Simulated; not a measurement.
Input deck for the program, then the block of the output on the nuclei.

The cell is a computed structure from the Materials Project (it need not be an observed phase), atoms as given.

```yaml
crystal:
  lattice:
    - [7.60781163, 0.0, 0.0]
    - [0.0, 6.0910283, 0.0]
    - [0.0, 0.0, 10.58793881]
  atoms:
    - { symbol: Rb, position: [0.82124973, 0.75, 0.60640207] }
    - { symbol: Rb, position: [0.67875027, 0.25, 0.10640207] }
    - { symbol: Rb, position: [0.32124973, 0.75, 0.89359793] }
    - { symbol: Rb, position: [0.17875027, 0.25, 0.39359793] }
    - { symbol: H, position: [0.03378621, 0.75, 0.29482248] }
    - { symbol: H, position: [0.8796964, 0.38508871, 0.82778999] }
    - { symbol: H, position: [0.96621379, 0.25, 0.70517752] }
    - { symbol: H, position: [0.07403291, 0.25, 0.84606545] }
    - { symbol: H, position: [0.1203036, 0.88508871, 0.17221001] }
    - { symbol: H, position: [0.6203036, 0.88508871, 0.32778999] }
    - { symbol: H, position: [0.6203036, 0.61491129, 0.32778999] }
    - { symbol: H, position: [0.3796964, 0.38508871, 0.67221001] }
    - { symbol: H, position: [0.42596709, 0.75, 0.34606545] }
    - { symbol: H, position: [0.8796964, 0.11491129, 0.82778999] }
    - { symbol: H, position: [0.92596709, 0.75, 0.15393455] }
    - { symbol: H, position: [0.46621379, 0.25, 0.79482248] }
    - { symbol: H, position: [0.1203036, 0.61491129, 0.17221001] }
    - { symbol: H, position: [0.3796964, 0.11491129, 0.67221001] }
    - { symbol: H, position: [0.53378621, 0.75, 0.20517752] }
    - { symbol: H, position: [0.57403291, 0.25, 0.65393455] }
    - { symbol: S, position: [0.23363189, 0.25, 0.0684583] }
    - { symbol: S, position: [0.26636811, 0.75, 0.5684583] }
    - { symbol: S, position: [0.73363189, 0.25, 0.4315417] }
    - { symbol: S, position: [0.76636811, 0.75, 0.9315417] }
    - { symbol: "N", position: [0.95296815, 0.25, 0.80112245] }
    - { symbol: "N", position: [0.54703185, 0.75, 0.30112245] }
    - { symbol: "N", position: [0.04703185, 0.75, 0.19887755] }
    - { symbol: "N", position: [0.45296815, 0.25, 0.69887755] }
    - { symbol: O, position: [0.22681303, 0.75, 0.43075633] }
    - { symbol: O, position: [0.6870794, 0.94863885, 0.87365105] }
    - { symbol: O, position: [0.54315279, 0.25, 0.41033354] }
    - { symbol: O, position: [0.1870794, 0.94863885, 0.62634895] }
    - { symbol: O, position: [0.6870794, 0.55136115, 0.87365105] }
    - { symbol: O, position: [0.8129206, 0.44863885, 0.37365105] }
    - { symbol: O, position: [0.04315279, 0.25, 0.08966646] }
    - { symbol: O, position: [0.1870794, 0.55136115, 0.62634895] }
    - { symbol: O, position: [0.72681303, 0.75, 0.06924367] }
    - { symbol: O, position: [0.45684721, 0.75, 0.58966646] }
    - { symbol: O, position: [0.3129206, 0.05136115, 0.12634895] }
    - { symbol: O, position: [0.27318697, 0.25, 0.93075633] }
    - { symbol: O, position: [0.95684721, 0.75, 0.91033354] }
    - { symbol: O, position: [0.3129206, 0.44863885, 0.12634895] }
    - { symbol: O, position: [0.77318697, 0.25, 0.56924367] }
    - { symbol: O, position: [0.8129206, 0.05136115, 0.37365105] }
kpoints:
  mp_grid: { grid: [3, 4, 2] }
scf:
  occupations: { method: fermi_dirac, width: 0.02 }
hamiltonian:
  xc: r2scan
  pseudopotentials: { kind: paw }
output:
  forces: true
  stress: true
  populations: true
  efg:
    quadrupole_moments_barn: { Rb: 0.1335, H: 0.00285783, S: -0.0694, "N": 0.02044, O: -0.02558 }
    contact_densities: true
```

```sh
dft run input.yaml --threads 1 --pin off --max-ram 2560MiB --backend cpu --events-out ev --progress --plain --runs-dir out
```

Of the output, the block on the nuclei alone is shown; the set-up, the SCF iterations, energies, forces and stress are cut. One atom of each set with nearly equal values is shown.

```
--- PAW observables at the nuclei: V_zz in 10²¹ V/m², potentials from the cell's mean, atoms counted from 1 ---
  atom   1  Rb V_zz =    -3.160736   η = 0.6830   by run symmetry: allowed   C_q = -10.2029 MHz
            electrostatic potential = -5303.516801 V   contact ρ = 361685.294663 e/Å³
  atom   5  H  V_zz =    +3.219123   η = 0.0207   by run symmetry: allowed   C_q = +0.2224 MHz
            electrostatic potential = -36.263366 V   contact ρ = 3.007519 e/Å³
  atom   6  H  V_zz =    +2.736422   η = 0.0437   by run symmetry: allowed   C_q = +0.1891 MHz
            electrostatic potential = -36.275102 V   contact ρ = 2.911062 e/Å³
  atom   8  H  V_zz =    +2.535686   η = 0.0173   by run symmetry: allowed   C_q = +0.1752 MHz
            electrostatic potential = -36.314649 V   contact ρ = 2.862439 e/Å³
  atom  21  S  V_zz =    -0.763905   η = 0.6733   by run symmetry: allowed   C_q = +1.2819 MHz
            electrostatic potential = -1622.897660 V   contact ρ = 19724.987230 e/Å³
  atom  25  N  V_zz =    +0.716612   η = 0.5301   by run symmetry: allowed   C_q = +0.3542 MHz
            electrostatic potential = -508.240333 V   contact ρ = 1407.411981 e/Å³
  atom  29  O  V_zz =   +13.033532   η = 0.1053   by run symmetry: allowed   C_q = -8.0615 MHz
            electrostatic potential = -618.870339 V   contact ρ = 2152.760349 e/Å³
  atom  30  O  V_zz =   +12.897894   η = 0.0657   by run symmetry: allowed   C_q = -7.9776 MHz
            electrostatic potential = -618.961259 V   contact ρ = 2152.972465 e/Å³
  atom  31  O  V_zz =   +12.704100   η = 0.0427   by run symmetry: allowed   C_q = -7.8578 MHz
            electrostatic potential = -619.127148 V   contact ρ = 2153.041629 e/Å³
```

Hardware: 1 thread of Arm Neoverse V2 (aarch64; 8 cores open to the job, memory cap 2.5 GiB, no GPU), a shared host with a load of 0.6 a core. Wall time 2.6 min, CPU time 2.6 min, peak memory 2 GiB.

The largest force is 0.3 eV/Å, so the atoms aren't at the calculated equilibrium and relaxing them would move these values. Without spin–orbit coupling (the program notes it for Rb) the gradients can shift by some per cent, and by up to a factor of two, as the program warns. The lattice is static: at room temperature ammonium may turn and average the couplings of its hydrogen.
